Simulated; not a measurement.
**SrIr2: further runs on the relaxed cell**

One table from this session's results is given with a row withheld; the runs are named, their logs left out.

The COD entry's cell or inner coordinates are ideal or old and differ from later refinements, so a difference from it is no clean test against experiment.

Computed with an electronic-structure code (DFT PBE, scalar-relativistic, plane waves, PAW, unless a step's input says otherwise).

1 further run of the same task is left out (set aside as unsound or not needed).

## The starting structure

Symmetry: Fd-3m, No. 227, cubic system. Conventional cell: a = 7.746 Å, b = 7.746 Å, c = 7.746 Å, α = 90.00°, β = 90.00°, γ = 90.00°. Around Sr (site symmetry -43m) lie 12 Ir at 3.21 Å and 4 Sr at 3.35 Å. Ir (site symmetry -3m) has 6 Ir at 2.74 Å as nearest neighbours.

Coordinates:

```
CELL_PARAMETERS angstrom
0.00000 3.87282 3.87282
3.87282 0.00000 3.87282
3.87282 3.87282 0.00000
ATOMIC_POSITIONS crystal
Sr 0.00000 0.00000 0.00000
Sr 0.25000 0.25000 0.25000
Ir 0.62500 0.62500 0.62500
Ir 0.12500 0.62500 0.62500
Ir 0.62500 0.62500 0.12500
Ir 0.62500 0.12500 0.62500
```

This cell was relaxed beforehand with the same method: volume 19.36 Å³/atom, gap on the mesh none (metal).

Set-up of the first run:

The input, input.yaml:

```yaml
crystal:
  lattice:
    - [0.0, 3.8728233175, 3.8728233175]
    - [3.8728233175, 0.0, 3.8728233175]
    - [3.8728233175, 3.8728233175, 0.0]
  atoms:
    - { symbol: Sr, position: [0.0, 0.0, 0.0] }
    - { symbol: Sr, position: [0.25, 0.25, 0.25] }
    - { symbol: Ir, position: [0.625, 0.625, 0.625] }
    - { symbol: Ir, position: [0.125, 0.625, 0.625] }
    - { symbol: Ir, position: [0.625, 0.625, 0.125] }
    - { symbol: Ir, position: [0.625, 0.125, 0.625] }
basis:
  ecutwfc: 420
kpoints:
  mp_grid: { grid: [8, 8, 8] }
  band_path:
    path:
      - [[0.0, 0.0, 0.0], [0.5, 0.0, 0.5], [0.625, 0.25, 0.625]]
      - [[0.375, 0.375, 0.75], [0.0, 0.0, 0.0], [0.5, 0.5, 0.5], [0.5, 0.25, 0.75], [0.5, 0.0, 0.5]]
    npoints: 14
hamiltonian:
  xc: pbe
scf:
  occupations: { method: gaussian, width: 0.1 }
  n_extra_bands: 15
output:
  forces: true
  stress: true
  eigenvalues: true
  populations: true
  dos: { projected: true, de: 0.02, nscf_kmesh: { grid: [12, 12, 12] } }
  bader: true
  write_density: true
  write_potential: true
  elf: true
  volumetric_format: npy
```

Run with:

```bash
$ dft run input.yaml --threads 2 --pin off --max-ram 5120MiB --backend cpu --events-out ev --progress --plain --runs-dir out
```

Steps of the session up to this table: Static run: bands, density of states and charges; Back to the database's cell; Volume × 0.97; Volume × 1.03; The cell scaled to 0.94 of its volume; Point at V/V0 = 1.06; The cell scaled to 0.91 of its volume; Volume × 1.10; The cell scaled to 0.88 of its volume.

One table of the session follows, with a row left open; its other results are not shown here.

It belongs to the step «Fit of the equation of state». 

```
volume (Å³/atom)  energy above the lowest point (meV/atom)  pressure (GPa)
          17.039                                     164.0           25.65
          17.620                                      86.4           17.47
          18.201                                      36.0           10.61
          18.782                                         ?               ?
          19.363                                       0.0           -0.01
          19.943                                       7.7           -4.08
          20.524                                      29.0           -7.50
          21.299                                      74.7          -11.20
```

Q: Estimate the row for volume (Å³/atom) = 18.782 from the others.

Worked estimate for «energy above the lowest point (meV/atom)». A straight line through the neighbours (18.201, 36.0) and (19.363, 0.0) gives 36.0 + (0.0 − 36.0) × (18.782 − 18.201) / (19.363 − 18.201) = 18.0; a parabola fitted to 4 rows on both sides gives 8.3.

As computed: energy above the lowest point (meV/atom): 8.4; pressure (GPa): 4.84. In «energy above the lowest point (meV/atom)» the line misses by +9.6 and the parabola by -0.1.

Wall times with 6 atoms in the input, where recorded: PBE single point (9 runs), 7.2 to 47 s each; PBE cell relaxation, 27 s. They ran on 2 threads of AMD EPYC (Zen 3) or Arm Neoverse V2 (where recorded). Each time covers all that its run computed. Some hosts were shared with other jobs. The program was a development build.
